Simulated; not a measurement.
Input and command of a calculation (plane waves; scalar-relativistic PAW potentials unless the input names others):

```yaml
crystal:
  lattice:
    - [0.0, 2.8166616651, 2.8166616651]
    - [2.8166616651, 0.0, 2.8166616651]
    - [2.8166616651, 2.8166616651, 0.0]
  atoms:
    - { symbol: Bi, position: [0.0, 0.0, 0.0] }
    - { symbol: F, position: [0.5, 0.5, 0.5] }
    - { symbol: F, position: [0.25, 0.25, 0.25] }
    - { symbol: F, position: [0.75, 0.75, 0.75] }
basis:
  ecutwfc: 420
kpoints:
  mp_grid: { grid: [8, 8, 8] }
hamiltonian:
  xc: pbe96
  dispersion: d3bj
scf:
  occupations: { method: gaussian, width: 0.02 }
  max_iter: 60
output:
  forces: true
  eigenvalues: true
  stress: true
```

```bash
dft run input.yaml --threads 1 --pin off --max-ram 2560MiB --backend cpu --events-out ev --progress --plain --runs-dir out
```

Will this input run?

The program refuses it, because of an unknown functional (hamiltonian.xc: "pbe" → "pbe96"). With the sound run's settings it is accepted.

Abridged log:
```
Error: YAML parse error: error: line 16 column 7: hamiltonian.xc: unknown variant `pbe96`, expected one of `lda`, `lda-pw`, `pw92`, `pbe`, `pbesol`, `rpbe`, `revpbe`, `blyp`, `pbe0`, `revpbe0`, `b3lyp`, `b3lyp5`, `hse06`, `wpbeh`, `hiss`, `lc_wpbe`, `cam_b3lyp`, `hf`, `r2scan`, `r2scanh`, `r2scan0`, `r2scan50`
  --> <input>:16:7
   |
14 |   mp_grid: { grid: [8, 8, 8] }
15 | hamiltonian:
16 |   xc: pbe96
   |       ^ hamiltonian.xc: unknown variant `pbe96`, expected one of `lda`, `lda-pw`, `pw92`, `pbe`, `pbesol`, `rpbe`, `revpbe`, `blyp`, `pbe0`, `revpbe0`, `b3lyp`, `b3lyp5`, `hse06`, `wpbeh`, `hiss`, `lc_wpbe`, `cam_b3lyp`, `hf`, `r2scan`, `r2scanh`, `r2scan0`, `r2scan50`
17 |   dispersion: d3bj
18 | scf:
   |
```